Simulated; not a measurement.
AlP (started from an entry of an open crystallographic database) at its r2SCAN geometry. One r2SCAN run serves as the base. The settings are then varied one at a time, some on purpose to values that make no sense. Doubtful ones may also carry a cap on iterations. All numbers are computed, and spin polarisation is off unless an edit sets a moment.

Base input:
```yaml
crystal:
  lattice:
    - [0.0, 2.7392607946, 2.7392607946]
    - [2.7392607946, 0.0, 2.7392607946]
    - [2.7392607946, 2.7392607946, 0.0]
  atoms:
    - { symbol: Al, position: [0.0, 0.0, 0.0] }
    - { symbol: P, position: [0.25, 0.25, 0.25] }
kpoints:
  mp_grid: { grid: [6, 6, 6] }
hamiltonian:
  xc: r2scan
scf:
  occupations: { method: fixed }
  n_extra_bands: 4
output:
  forces: true
  stress: true
  eigenvalues: true
```

Base results:
```
Basis set: ecut = 500 eV, 1037 PW (Γ)
Symmetry: 24 space group operations
Space group: F-43m (ITA 216)
k-points: 16 of 216 (time reversal used)
SCF converged after 6 iterations
Free energy (F): -1301.059881 eV
Fermi energy:    4.791151 eV
--- Stress (GPa, compression-positive) ---
        0.036766       0.000000       0.000000
        0.000000       0.036766       0.000000
        0.000000       0.000000       0.036766
  P = ⅓ Tr σ = 0.0368 GPa (0.368 kbar)
```
The gap over this mesh is 1.924 eV.

Command: `dft run input.yaml --threads 4 --pin off --max-ram 3686MiB --backend cpu --events-out ev --progress --plain --runs-dir out`. It took 0.82 s on 4 threads of Arm Neoverse V1 (shared host); peak host memory 0.39 GiB.

Q: These lines are set or replaced. What follows?
```yaml
scf:
  convergence: { dr2_threshold: 0.01 }
  max_iter: 68
```

A: It converges in 6 iterations, as the base does. Even so loose a threshold leaves the results unchanged here, which can't be counted on.
```
Warning: scf.convergence.dr2_threshold = 1e-2 eV is looser than this run's default, which is 1e-7 eV or tighter. The error in the forces grows as the threshold's square root, so leave the key out unless less accurate forces are enough
```

Q: The input is altered as follows. How does the run end?
```yaml
scf:
  occupations: { method: fermi_dirac, width: 0.05 }
```

A: Energy, stress and gap stay within 1 meV an atom, 0.1 GPa and 0.005 eV of the base. The width is small against the gap, so it doesn't matter.

Q: These lines are set or replaced. What follows?
```yaml
hamiltonian:
  xc: pbesol
```

A: The cutoff follows the functional, from 500 to 420 eV. The mean stress moves by -0.38 GPa and the gap on the mesh by -0.467 eV (to 1.457). It's another functional on the same cell, so totals aren't comparable.
```
Basis set: ecut = 420 eV, 821 PW (Γ)
SCF converged after 6 iterations
Free energy (F): -1265.726032 eV
Fermi energy:    4.899669 eV
--- Stress (GPa, compression-positive) ---
       -0.342500       0.000000       0.000000
        0.000000      -0.342500       0.000000
        0.000000       0.000000      -0.342500
  P = ⅓ Tr σ = -0.3425 GPa (-3.425 kbar)
```

Q: What happens with this change?
```yaml
scf:
  occupations: { method: cold, width: 0.001 }
```

A: Energy, stress and gap stay within 1 meV an atom, 0.1 GPa and 0.005 eV of the base. The width is small against the gap, so it doesn't matter.

Q: The input is altered as follows. How does the run end?
```yaml
scf:
  mixing: { ndim: 30 }
  max_iter: 86
```

A: It converges in 6 iterations, as the base does. This key steers the way to the solution, not the solution: the results stay as they were.

Q: What happens with this change?
```yaml
basis:
  ecutwfc: 300
```

A: 531 plane waves in place of 1037. The free energy moves by +36 meV an atom, the mean stress by +0.08 GPa and the gap on the mesh by +0.007 eV (to 1.932). The basis is too small: these are errors of the cutoff.
```
Warning: basis.ecutwfc = 300 eV is below the records' recommended 500 eV, and the density's cutoff is lower with it unless basis.ecutrho_ratio is high enough to keep the records' density cutoff: compare with a run at a higher cutoff
Basis set: ecut = 300 eV, 531 PW (Γ)
SCF converged after 6 iterations
Free energy (F): -1300.988737 eV
Fermi energy:    4.793854 eV
--- Stress (GPa, compression-positive) ---
        0.112067       0.000000       0.000000
        0.000000       0.112067       0.000000
        0.000000       0.000000       0.112067
  P = ⅓ Tr σ = 0.1121 GPa (1.121 kbar)
```
